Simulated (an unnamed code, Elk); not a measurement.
**CuCl: strain and displacement**

```
Cu Cl
1.0
     0.00000    2.71010    2.71010
     2.71010    0.00000    2.71010
     2.71010    2.71010    0.00000
Cu Cl
1 1
Cartesian
  0.0000 0.0000 0.0000
  4.0652 4.0652 4.0652
```

Atom numbers follow the list: Cu1, Cl2.

The cell is COD entry 9013925, as deposited and not checked against the literature; nothing was relaxed.

All numbers below come from DFT, PBE, all-electron APW+lo, Dirac cores, scalar-relativistic bands (Elk 11.2.3 with local patches).

Numerical set-up: a Γ-centred 11×11×11 k mesh, Fermi–Dirac smearing of 0.0544 eV, R·Kmax = 8 on the mean sphere radius, lmax = 10, no spin polarisation; local orbitals for empty d or f shells were added to the species files; the unnamed code's LAPW agrees with Elk's plain run of this crystal within 0.15 eV in the gap (where the two part, Elk's levels and gaps are left out).

Semilocal functionals give too small gaps.

x, y and z are the Cartesian axes of the cell as listed; fractional coordinates follow a strain, and an engineering shear is twice the off-diagonal strain component.

Vzz stands for the principal value of largest size of the field-gradient tensor, whatever its axis.

**Question.** With this change (equal xy, yz and zx engineering shear strains of -3 %), what becomes of the field gradients and gap?

**Answer.** Vzz in 10²¹ V/m²: Cu1 0 → -1.01 (η = 0.00), Cl2 0 → -0.41 (η = 0.00); gap on the k mesh 0.53 → 0.51 eV.

**Question.** With this change (equal xy, yz and zx engineering shear strains of -1 %), what becomes of the field gradients and gap?

**Answer.** Vzz in 10²¹ V/m²: Cu1 0 → -0.34 (η = 0.00), Cl2 0 → -0.14 (η = 0.00); gap on the k mesh 0.53 → 0.51 eV.

**Question.** With this change (equal xy, yz and zx engineering shear strains of +2 %), what becomes of the field gradients and gap?

**Answer.** Vzz in 10²¹ V/m²: Cu1 0 → 0.67 (η = 0.00), Cl2 0 → 0.31 (η = 0.00); gap on the k mesh 0.53 → 0.51 eV.

**Question.** With this change (equal xy, yz and zx engineering shear strains of -2 %), what becomes of the field gradients and gap?

**Answer.** Vzz in 10²¹ V/m²: Cu1 0 → -0.67 (η = 0.00), Cl2 0 → -0.28 (η = 0.00); gap on the k mesh 0.53 → 0.51 eV.

**Question.** With this change (equal xy, yz and zx engineering shear strains of +3 %), what becomes of the field gradients and gap?

**Answer.** Vzz in 10²¹ V/m²: Cu1 0 → 0.99 (η = 0.00), Cl2 0 → 0.47 (η = 0.00); gap on the k mesh 0.53 → 0.51 eV.

Wall times with 2 atoms in the input: unnamed code, 48 s, on one thread of Arm Neoverse N1 or Arm Neoverse V2 (where recorded). Some hosts were shared, so the times are rough. The unnamed code was a development build.
